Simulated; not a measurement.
# ³⁵Cl NMR of the central transition in H9RhN3Cl3

Cell: a Materials Project structure (computed, not necessarily an observed phase).

```cif
data_H9RhN3Cl3
_symmetry_space_group_name_H-M 'P2_1/m'
_symmetry_Int_Tables_number 11
_cell_length_a 5.5888
_cell_length_b 9.8704
_cell_length_c 7.0463
_cell_angle_alpha 90.000
_cell_angle_beta 93.286
_cell_angle_gamma 90.000
loop_
_atom_site_label
_atom_site_type_symbol
_atom_site_symmetry_multiplicity
_atom_site_Wyckoff_symbol
_atom_site_fract_x
_atom_site_fract_y
_atom_site_fract_z
H1 H 4 f 0.0869 0.6115 0.1554
H5 H 4 f 0.3218 0.5085 0.1614
H9 H 4 f 0.2592 0.6005 0.9689
H13 H 4 f 0.3856 0.6654 0.5548
H17 H 2 e 0.1478 0.7500 0.4654
Rh Rh 2 e 0.4940 0.7500 0.2200
N21 N 4 f 0.2603 0.6018 0.1149
N25 N 2 e 0.3325 0.7500 0.4788
Cl27 Cl 2 e 0.6650 0.7500 0.9150
Cl29 Cl 4 f 0.7562 0.5747 0.3432
```

One atom of each set is listed.

Computed with an electronic-structure code: DFT, PBE, plane waves and PAW, scalar-relativistic, 420 eV cutoff, Γ-centred 5×3×4 k-points, Fermi–Dirac smearing 0.02 eV.

³⁵Cl has I = 3/2 and Q = -81.12 mb (Pyykkö 2018); at 28.2 T its Larmor frequency is ν₀ = 117.8 MHz. Only the quadrupole interaction is simulated: positions count from each site's isotropic chemical shift, and shift anisotropy, dipolar and J coupling are left out.

Task: Give C_Q, η, the quadrupolar product P_Q = |C_Q|(1 + η²/3)^½, the second-order isotropic shift and the breadth of the pattern (static powder) for each Cl site.

Result: 

| site | first shell | C_Q (MHz) | η | P_Q (MHz) | δ_QIS (ppm) | breadth (kHz) |
| --- | --- | --- | --- | --- | --- | --- |
| Cl27 | 1 Rh at 2.40 Å; also 2 H at 2.61 Å | -32.0 | 0.08 | 32.0 | -1850 | 1209 |
| Cl29 | 1 Rh at 2.40 Å; also 2 H at 2.36–2.61 Å | -31.3 | 0.09 | 31.4 | -1773 | 1175 |

δ_QIS = −(ν_Q²/30ν₀²)[I(I+1) − 3/4](1 + η²/3) × 10⁶ ppm with ν_Q = 3|C_Q|/[2I(2I−1)]; it falls as 1/B₀² in ppm, and the breadth as 1/B₀ in kHz.

At Cl27 and Cl29 V_zz points along its bond to Rh (within 2°) in each case.

The largest force is 0.3 eV/Å, so the atoms aren't at the calculated equilibrium and relaxing them would move these values. Without spin–orbit coupling (the program notes it for Rh) the gradients can shift by some per cent, and by up to a factor of two, as the program warns.

The run took 42 s of wall time (42 s of CPU time) and 1 GiB at its peak, on 1 thread of Intel Xeon 6975P-C (Granite Rapids) (x86_64; 16 cores open to the job, memory cap 2.5 GiB, no GPU), a shared host with a load of 1.1 a core.
